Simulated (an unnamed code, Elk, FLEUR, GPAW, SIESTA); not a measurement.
## Te: 6 runs at one level of theory

```
Te
1.0
     4.45400    0.00000    0.00000
    -2.22700    3.85728    0.00000
     0.00000    0.00000    5.92400
Te
3
Direct
  0.73100 0.73100 0.00000
  0.00000 0.26900 0.66667
  0.26900 0.00000 0.33333
```

Alike in all runs: task band structure; functional PBE; k mesh 7 × 7 × 5; occupations fermi-dirac, width 0.05 eV; no spin polarisation; no spin-orbit coupling. Pressure is positive in compression and, in plane waves, holds the error of the finite cutoff, which the unnamed code's Pulay term estimates and takes out. Gaps are the smaller of the mesh's and the band path's.

| program and potentials | plane-wave cutoff (eV) | notes | band gap (eV) | pressure (GPa) | largest force (eV/Å) |
| --- | --- | --- | --- | --- | --- |
| SIESTA, files PseudoDojo sr-pbe-0.4.1-standard, DZP (energy shift 0.003 Ry; two zetas on semicore shells) | - | atomic basis; 16 valence electrons an atom on average | 0.09 | 2.82 | 0.626 |
| Elk, all-electron APW+lo | - | - | 0.16 | - | 0.203 |
| unnamed code, all-electron LAPW, scalar-relativistic | - | - | 0.18 | 1.46 | 0.144 |
| FLEUR, all-electron, FLAPW | - | - | 0.19 | - | - |
| GPAW, GPAW PAW data sets (gpaw-data 1.2.1) | 600 | 6 valence electrons an atom on average | 0.16 | 1.08 | 0.111 |
| unnamed code, PseudoDojo stringent (PBE files) | 1450 | 24 valence electrons an atom on average | 0.17 | 1.47 | 0.140 |

Force on atom 3 (Te), eV/Å:

```csv
program and potentials,x,y,z
"SIESTA, files PseudoDojo sr-pbe-0.4.1-standard, DZP (energy shift 0.003 Ry; two zetas on semicore shells)",0.626,0.000,0.000
"Elk, all-electron APW+lo",0.203,0.000,0.000
"unnamed code, all-electron LAPW, scalar-relativistic",0.144,0.000,0.000
"GPAW, GPAW PAW data sets (gpaw-data 1.2.1)",0.111,0.000,0.000
"unnamed code, PseudoDojo stringent (PBE files)",0.140,0.000,0.000
```

The band gap spans 0.09 (SIESTA, files PseudoDojo sr-pbe-0.4.1-standard, DZP (energy shift 0.003 Ry; two zetas on semicore shells)) to 0.19 eV (FLEUR, all-electron, FLAPW), with all-electron results at 0.16 to 0.19. The pressure spans 1.08 (GPAW, GPAW PAW data sets (gpaw-data 1.2.1)) to 2.82 GPa (SIESTA, files PseudoDojo sr-pbe-0.4.1-standard, DZP (energy shift 0.003 Ry; two zetas on semicore shells)), with all-electron results at 1.46. Spin-orbit coupling, left out here, moves the band edges of heavy atoms. The paths' points differ, which is worth about 0.01 eV. Rows in atomic bases carry the error of their basis and grid, which can be large.

The functional is the same throughout but for its coding, so the spread measures potentials, basis and numerics; runs on potential files found faulty are left out.

Wall time of the runs with 3 atoms in the input: PBE band structure in the unnamed code (2 runs), 47 to 50 s each on 2 threads. The times give a sense of scale. The hosts were shared, and the unnamed code was a development build.
